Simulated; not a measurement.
HS2NO4F2: which input changes reach the field gradients?

Cell: a computed structure from the Materials Project (it need not be an observed phase), taken as it stands.

Space group P2_1 (No. 4); a = 5.2968, b = 7.9784, c = 6.9264 Å, β = 100.36°.

| site | Wyckoff | site symmetry | x | y | z |
| --- | --- | --- | --- | --- | --- |
| H | 2a | 1 | 0.0414 | 0.0044 | 0.7799 |
| S3 | 2a | 1 | 0.6764 | 0.9323 | 0.8952 |
| S5 | 2a | 1 | 0.7710 | 0.2097 | 0.6334 |
| N | 2a | 1 | 0.8469 | 0.0284 | 0.7514 |
| O9 | 2a | 1 | 0.7976 | 0.7761 | 0.9490 |
| O11 | 2a | 1 | 0.4112 | 0.9495 | 0.8135 |
| O13 | 2a | 1 | 0.6371 | 0.3189 | 0.7419 |
| O15 | 2a | 1 | 0.9906 | 0.2562 | 0.5548 |
| F17 | 2a | 1 | 0.7266 | 0.0469 | 0.0851 |
| F19 | 2a | 1 | 0.5639 | 0.1410 | 0.4574 |

One atom of each set is listed.

Reference run. Level of theory: DFT, PBE, plane waves and PAW, scalar-relativistic, 420 eV cutoff, Γ-centred 5×3×4 k-points, Fermi–Dirac smearing 0.02 eV.

It gives V_zz (10²¹ V/m²) F17 24.4 (η 0.05), O11 12.14 (η 0.03), N -11.30 (η 0.41), among others. Each of these runs changes the input as listed (caps on SCF iterations aside):

A. scf.initial_density.chi_scale: not typed → 0.1
B. total_charge: not typed → 1

(1) How does each run end, and how far do the gradients move?

## Answers

(1) 

| run | F17 V_zz (η) | O11 V_zz (η) | N V_zz (η) | largest change of a gradient tensor, all atoms | note |
| --- | --- | --- | --- | --- | --- |
| A | 24.4 (0.05) | 12.14 (0.03) | -11.30 (0.41) | 0.00 | converged |
| B | 24.1 (0.14) | 11.84 (0.06) | -7.89 (0.62) | 3.57 | converged; cell charge +1 on a uniform background; no gap left; odd number of electrons without spin polarisation |

Run B moves them most, on N (V_zz from -11.30 to -7.89).

On the reference run: The largest force is 0.5 eV/Å, so the atoms aren't at the calculated equilibrium and relaxing them would move these values.

Run times: 3 timed runs behind this (inputs of 20 atoms) needed 80 s to 1.9 min of wall time each, on one thread of Arm Neoverse V1. Launch command: `dft run input.yaml --threads 1 --pin off --max-ram 2560MiB --backend cpu --events-out ev --progress --plain --runs-dir out`. The hosts were shared, and the program was a development build.
